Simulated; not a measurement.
## Electric field gradients in W3N4

Computed with an electronic-structure code, DFT PBEsol, scalar-relativistic, plane waves, PAW. Settings: 420 eV plane-wave cutoff, Γ-centred 8×8×8 mesh, Fermi-Dirac smearing of 0.15 eV. No spin polarisation.

Equilibrium structure at this level:
```xyz
7
Lattice="4.1809 0.0000 0.0000 0.0000 4.1809 0.0000 0.0000 0.0000 4.1809" Properties=species:S:1:pos:R:3 pbc="T T T"
W     2.0904    2.0904    0.0000
W     0.0000    2.0904    2.0904
W     2.0904    0.0000    2.0904
N     2.0904    2.0904    2.0904
N     2.0904    0.0000    0.0000
N     0.0000    2.0904    0.0000
N     0.0000    0.0000    2.0904
```

In a metal these results depend on the k mesh and the smearing. Spin–orbit coupling is left out, which matters for gradients at heavy nuclei.

Question: Give V_zz (10²¹ V/m²) and the asymmetry η at each distinct site.

Answer:
| atom | V_zz | η |
| --- | --- | --- |
| W (atom 1) | 14.69 | 0.00 |
| N (atom 4) | 0.000 | zero by symmetry |
| N (atom 5) | -0.402 | 0.00 |

Cost: 1 run of about 0.082 core-minutes, on Arm Neoverse V2 (shared hosts).